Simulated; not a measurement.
# ScCu (Pm-3m): elastic constants by finite strains

Method: r²SCAN, all-electron LAPW, scalar-relativistic.

Cell and atoms were relaxed beforehand by PAW with this functional.

Launched as:

```sh
dft run input.yaml --threads 1 --pin off --max-ram 2560MiB --backend cpu --events-out ev --progress --plain --runs-dir out
```

Input:

```yaml
crystal:
  lattice:
    - [3.23703886973, 0.0, 0.0]
    - [0.0, 3.23703886973, 0.0]
    - [0.0, 0.0, 3.23703886973]
  atoms:
    - { symbol: Sc, position: [0.5, 0.5, 0.5] }
    - { symbol: Cu, position: [0.0, 0.0, 0.0] }
kpoints:
  mp_grid: { grid: [14, 14, 14] }
scf:
  occupations: { method: fermi_dirac, width: 0.05 }
hamiltonian:
  xc: r2scan
  pseudopotentials: { kind: all_electron, lapw: { basis_error: 0.001 } }
elastic:
  mode: relaxed_ion
  stencil: four_point
  amplitude: 0.008
```

The program printed:

```
Warning: RAYON_NUM_THREADS=1 ignored (pool sized by the plan → 1); use --threads N
LAPW: plane waves up to 8.066 Å⁻¹, error target 1.0e-3 eV per atom; small_component_spin mean_spin; Sc in spheres of 1.344 Å, 11 of its electrons in bands, Dirac shells []; Cu in spheres of 1.375 Å, 19 of its electrons in bands, ...
Engine: dft, aarch64-unknown-linux-gnu
Pseudopotentials: kind: all_electron
Pseudopotential: Sc, LAPW, valence charge 11, lapw/all_electron/scalar/gaussian/Sc, Koelling and Harmon's equation, gaussian nucleus
Pseudopotential: Cu, LAPW, valence charge 19, lapw/all_electron/scalar/gaussian/Cu, Koelling and Harmon's equation, gaussian nucleus
Functional definition: r2SCAN
  parameter k0 = 0.174
  parameter k1 = 0.065
  parameter a1 = 4.9479
  exchange = r2scan_x(k0 = k0, k1 = k1, a1 = a1)
  correlation = r2scan_c
Crystal: 2 atoms, lattice volume = 33.919 Å³
Basis set: ecut = 247.90085990361175 eV, 305 PW (Γ), exchange–correlation at level 3
Bands: 19, of which v1, the nominal top of the filled ones, is band 15 counted from 1 (14 counted from 0)
Symmetry: 48 space group operations
Space group: Pm-3m (ITA 221), of the structure as read, at distance tolerance 3.2e-5 Å
[... 198 lines left out ...]
  strain η (Voigt 11):  stress-route row diagonal C_11 = 132.92 GPa, energy-path curvature d²(F+E_count)/dδ²/Ω₀ = 132.96 GPa
    cells at ±δ against ±2δ: C11 133.19 and 134.01 GPa, apart by 0.61 % of the column's largest entry
         δ    σ_11 (GPa)             F (eV)   n_scf  n_hpsi   n_pw
    -1.600e-2      -2.1918      -65843.1799530       9  201042    320   relax 0 steps, max|allowed force component| 1.18e-30 eV/Å
    -8.000e-3      -1.0637      -65843.1827011       9  203147    320   relax 0 steps, max|allowed force component| 2.37e-30 eV/Å
     8.000e-3       1.0674      -65843.1826602       9  203151    320   relax 0 steps, max|allowed force component| 0.00e0 eV/Å
     1.600e-2       2.0964      -65843.1799783      10  218800    320   relax 0 steps, max|allowed force component| 2.87e-30 eV/Å
  strain η (Voigt 23):  stress-route row diagonal C_44 = 47.20 GPa, energy-path curvature d²(F+E_count)/dδ²/Ω₀ = 47.15 GPa
    cells at ±δ against ±2δ: C44 47.49 and 48.38 GPa, apart by 1.87 % of the column's largest entry
         δ    σ_23 (GPa)             F (eV)   n_scf  n_hpsi   n_pw
    -1.600e-2      -0.7741      -65843.1822873       9  319792    320   relax 0 steps, max|allowed force component| 1.19e-29 eV/Å
    -8.000e-3      -0.3800      -65843.1832617       8  298512    320   relax 0 steps, max|allowed force component| 9.47e-30 eV/Å
     8.000e-3       0.3800      -65843.1832618       8  297762    320   relax 0 steps, max|allowed force component| 8.87e-30 eV/Å
     1.600e-2       0.7741      -65843.1822873       9  319748    320   relax 0 steps, max|allowed force component| 9.37e-31 eV/Å
```

The run converged.

Elastic moduli:

Elastic constants of a crystal by Kohn-Sham DFT: slopes of the stress over finite engineering strains of the given cell, Voigt indices, Cartesian axes as in the input; Hill averages of a grain aggregate, Debye temperature from the mean sound speed over directions.

```json
{"Bulk modulus": "95.89 GPa", "Shear modulus": "38.16 GPa", "Young modulus": "101.1 GPa", "Poisson ratio": "0.3243", "Bulk over shear modulus": "2.513", "Elastic anisotropy index": "0.3455", "Least young modulus": "75.98 GPa", "Largest young modulus": "121.6 GPa", "Longitudinal sound speed": "5256 m/s", "Transverse sound speed": "2680 m/s", "Elastic debye temperature": "346.4 K", "Linear compressibility (x, y, z)": "3.476, 3.476, 3.476 1/TPa", "Zener ratio": "1.699", "Cauchy pressure": "30.18 GPa"}
```

Elastic constants:

```
Pressure at rest         : -0.017 GPa
Least elastic eigenvalue : 47.2 GPa
Elastically stable       : yes
```

| index | elastic (GPa) |
| --- | --- |
| 11 | 132.9 |
| 12 | 77.38 |
| 44 | 47.2 |

Strained cells:

Stress of each strained cell less that at rest, tension positive.

```
strain component  strain  stress xx (GPa)  stress yy (GPa)  stress zz (GPa)  stress yz (GPa)  stress xz (GPa)  stress xy (GPa)  relaxation steps
              xx  -0.016           -2.209           -1.285           -1.285                0                0                0                 0
              xx  -0.008           -1.081           -0.632           -0.632                0                0                0                 0
              xx   0.008             1.05            0.604            0.604                0                0                0                 0
              xx   0.016            2.079            1.176            1.176                0                0                0                 0
              yz  -0.016          -0.0262          -0.0109          -0.0109          -0.7741                0                0                 0
              yz  -0.008          -0.0068          -0.0025          -0.0025            -0.38                0                0                 0
              yz   0.008          -0.0068          -0.0025          -0.0025             0.38                0                0                 0
              yz   0.016          -0.0262          -0.0109          -0.0109           0.7741                0                0                 0
```

Limits of these numbers: responses of metals move with mesh and smearing.

It took 9.9 min on 1 thread of Arm Neoverse V2 (shared host), peak memory 1.3 GiB.
